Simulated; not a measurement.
Crystal: EuS.

```
CELL_PARAMETERS angstrom
0.00000 2.97850 2.97850
2.97850 0.00000 2.97850
2.97850 2.97850 0.00000
ATOMIC_POSITIONS crystal
Eu 0.00000 0.00000 0.00000
S 0.50000 0.50000 0.50000
```

```yaml
Program: an electronic-structure code
Task: single point
Functional: PBE
Potentials_or_basis: built-in PAW
Cutoff: "420 eV (not typed: the program's choice for these potentials)"
k_mesh: 8 × 8 × 8
Occupations: fermi-dirac, width 0.05 eV
Spin: collinear spin, ferromagnetic start
Starting_moments: "[7.0, 0.0] μB"
```

On this cell: pressure -2.5 GPa; largest force zero by symmetry; net moment 6.98 μB per cell; site moments Eu +6.76; S -0.06 μB; band gap on the k mesh none (metal or under the smearing width).

The same run follows on a disturbed copy (atoms moved at random, drawn with an rms of 0.05 Å):

```
CELL_PARAMETERS angstrom
0.00000 2.97850 2.97850
2.97850 0.00000 2.97850
2.97850 2.97850 0.00000
ATOMIC_POSITIONS crystal
Eu 0.00631 0.00077 0.00368
S 0.50938 0.48835 0.50507
```

Question: What does the disturbed cell give?

Answer: The energy (extrapolated to zero smearing) moves by +1.4 meV/atom; pressure -2.5 GPa; largest force 0.130 eV/Å; net moment 6.98 μB per cell; site moments Eu +6.75; S -0.06 μB; band gap on the k mesh none (metal or under the smearing width).

Forces in eV/Å, atoms in the order of the input:
```
Eu  -0.095  0.038 -0.080
S    0.095 -0.038  0.080
```

Caveats: spin-orbit coupling is left out, which moves the levels of the heavy elements; a cell with one magnetic atom can't hold antiferromagnetic order, which such compounds often take; without U or exact exchange the f levels are misplaced, which can close gaps and shift moments and volumes.

Of two timed runs behind this (PBE single point; inputs of 2 atoms), the shorter took 5.6 s of wall time and the longer 63 s, on one thread of Intel Xeon at 2.3 GHz. Launch command: `dft run input.yaml --threads 1 --pin off --max-ram 3584MiB --backend cpu --events-out ev --progress --plain --runs-dir out`. The hosts were shared, and the program was a development build.
